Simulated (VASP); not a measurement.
# Y2C in VASP: convergence with SIGMA

Input of the first run (SIGMA 0.3 eV); the others differ in this setting and in those tied to it:

The input INCAR:

```
SYSTEM = Y2C
PREC = Accurate
ENCUT = 520
EDIFF = 1E-6
ISMEAR = -1
SIGMA = 0.3
LREAL = .FALSE.
LASPH = .TRUE.
NELM = 80
ALGO = Normal
ISIF = 2
LWAVE = .FALSE.
LCHARG = .FALSE.
METAGGA = R2SCAN
LMIXTAU = .TRUE.
```

The input KPOINTS:

```
Automatic mesh
0
G
  9 9 9
  0 0 0
```

The input POSCAR:

```
Y2C
1.0
    1.8124150000      1.0463982881      5.9880000000
   -1.8124150000      1.0463982881      5.9880000000
    0.0000000000     -2.0927965763      5.9880000000
Y C
2 1
Direct
    0.7420700000      0.7420700000      0.7420700000
    0.2579300000      0.2579300000      0.2579300000
    0.0000000000      0.0000000000      0.0000000000
```

Potentials or basis: VASP PAW PBE potentials, release 64 (Y_sv, C).

Launch:

```sh
$ cat potpaw_PBE.64/Y_sv/POTCAR potpaw_PBE.64/C/POTCAR > POTCAR
$ mpirun -np 1 vasp_std > vasp.out
```

Hardware: 1 thread of Intel(R) Xeon(R) Platinum 8375C CPU @ 2.90GHz (Ice Lake), with other jobs on the host.

```csv
SIGMA,"energy less the tightest run, at zero smearing (meV/atom)",pressure (GPa),largest force (eV/Å),SCF cycles,CPU time (s),peak memory (GiB)
0.3 eV,-3.56,0.17,0.446,21,850,0.45
0.2 eV,-3.63,0.19,0.422,21,740,0.45
0.15 eV,-2.94,0.26,0.392,21,750,0.45
0.1 eV,-1.87,0.40,0.357,18,630,0.45
0.05 eV,-0.53,0.45,0.318,19,660,0.45
0.02 eV,-0.04,0.49,0.301,20,720,0.45
0.01 eV,0.00,0.48,0.303,21,750,0.45
```

Against the tightest run, the energy stays within 1 meV/atom from 0.05 eV on; the pressure stays within 0.1 GPa from 0.1 eV on; the largest force stays within 0.005 eV/Å from 0.02 eV on. Narrower smearing needs a denser k mesh, so at a fixed mesh the narrowest width isn't the most accurate. The tightest run that finished is the yardstick and may itself not be fully converged.

Caveat, for the tightest run too: the PAW data sets were made with another functional, which shifts forces and pressure a little.
